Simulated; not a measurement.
# InAgTe2, space group P-4m2: a test of the smearing width

Computed with an electronic-structure code, Python API.

Contents of `inagte2.cif`:
```cif
data_InAgTe2
_cell_length_a 4.563123
_cell_length_b 4.563123
_cell_length_c 6.539471
_cell_angle_alpha 90.00000
_cell_angle_beta 90.00000
_cell_angle_gamma 90.00000
_symmetry_space_group_name_H-M 'P 1'
_symmetry_Int_Tables_number 1
loop_
_symmetry_equiv_pos_as_xyz
'x, y, z'
loop_
_atom_site_label
_atom_site_type_symbol
_atom_site_fract_x
_atom_site_fract_y
_atom_site_fract_z
In1 In    0.500000    0.500000    0.500000
Ag2 Ag    0.000000    0.000000    0.000000
Te3 Te    0.000000    0.500000    0.243288
Te4 Te    0.500000    0.000000    0.756712
```

`inagte2_smear.py`
```python
'''Smearing width test for InAgTe2.'''

import warnings

import dft as az
from ase.io import read
import pandas as pd


def main() -> None:
    warnings.simplefilter('ignore', az.DeckWarning)

    atoms = read('inagte2.cif')
    system = az.Crystal.from_ase(atoms)

    job = system.calculation().functional('pbesol', dispersion='D4').kpoints(density=3.4)

    rows = []
    for value in [0.5, 0.3, 0.2, 0.1]:
        r = job.occupations('methfessel_paxton', width=value).run().report
        rows.append((value, r['free_energy_ev'] / len(r['lattice']['sites']), r['n_iterations'], r['n_kpoints']))

    table = pd.DataFrame(rows, columns=['width (eV)', 'F/atom (eV)', 'iterations', 'k-points'])
    print(table.round(5).to_string(index=False))

    # the last row is the reference
    for row in rows[:-1]:
        shift = 1000 * (row[1] - rows[-1][1])
        print(f'{row[0]}: {shift:+.2f} meV/atom' + ('  (within 1 meV)' if abs(shift) < 1 else ''))


if __name__ == '__main__':
    main()
```

```console
$ python inagte2_smear.py
 width (eV)  F/atom (eV)  iterations  k-points
        0.5  -6713.09167           7        18
        0.3  -6713.09430           8        18
        0.2  -6713.09487           7        18
        0.1  -6713.09486           7        18
0.5: +3.19 meV/atom
0.3: +0.56 meV/atom  (within 1 meV)
0.2: -0.00 meV/atom  (within 1 meV)
```

Going from 0.1 to 0.5 eV changes F by +3.2 meV an atom. This scheme is built to cancel the term in the square of the width, so the shifts stay small and are partly the mesh's error.

Reading the output:
- Cold and Methfessel-Paxton smearing aren't meant for a gap as narrow as their width.
- The narrowest width needs the finest mesh, so the last row is no converged reference.
- This cell is a computed structure, which may not be the phase found in nature.
- It ran for 34 s on 1 thread of Arm Neoverse V1 (shared host), peak memory 0.53 GiB.
